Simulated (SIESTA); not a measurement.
Ti2O:

```xyz
3
Lattice="2.9194 0.0000 0.0000 -1.4597 2.5283 0.0000 0.0000 0.0000 4.7130" Properties=species:S:1:pos:R:3 pbc="T T T"
Ti    0.0000    1.6855    3.3993
Ti    1.4597    0.8428    1.3137
O     0.0000    0.0000    0.0000
```

* Program: SIESTA 5.4.2
* Task: single point
* Functional: PBE
* Potentials or basis: PseudoDojo 0.4 standard (PBE files)
* Basis: DZP (energy shift 0.003 Ry; two zetas on semicore shells)
* Grid cutoff: 800 Ry
* Energy shift: 0.003 Ry
* k mesh: 10 × 10 × 6
* Occupations: fermi-dirac, width 0.05 eV
* Spin: no spin polarisation

On this cell: pressure 13.4 GPa; largest force 0.992 eV/Å; band gap on the k mesh none (metal or under the smearing width).

The same run follows on a disturbed copy (atoms moved at random, drawn with an rms of 0.05 Å):

```
Ti O
1.0
     2.91940    0.00000    0.00000
    -1.45970    2.52827    0.00000
     0.00000    0.00000    4.71300
Ti O
2 1
Direct
  0.34209 0.66171 0.72915
  0.67207 0.34325 0.28370
  0.01266 0.01127 0.00122
```

Task: What does the disturbed cell give?

Result: The energy (extrapolated to zero smearing) moves by -0.6 meV/atom; pressure 13.5 GPa; largest force 1.005 eV/Å; band gap on the k mesh none (metal or under the smearing width).

Forces on the atoms (eV/Å):
```
Ti  -0.089  0.236  0.636
Ti   0.121 -0.009 -0.997
O   -0.032 -0.225  0.360
```

Stress tensor (GPa, compression positive):
```
11.78 -0.28  0.12
-0.28 11.45 -0.39
 0.12 -0.39 17.38
```

Caveats: the basis of atomic orbitals isn't converged, which shifts pressures, moduli and gaps; semilocal functionals often make such compounds metallic where correlation or magnetic order opens a gap, which also shifts bond lengths.

Time and hardware: two timed runs behind this (PBE single point; inputs of 3 atoms) took 2.2 min of wall time each, on one thread of Arm Neoverse V1. Launch command of the longer: `siesta Ti2O.fdf > Ti2O.out 2>&1`. The hosts were shared with other jobs, which can slow a run.
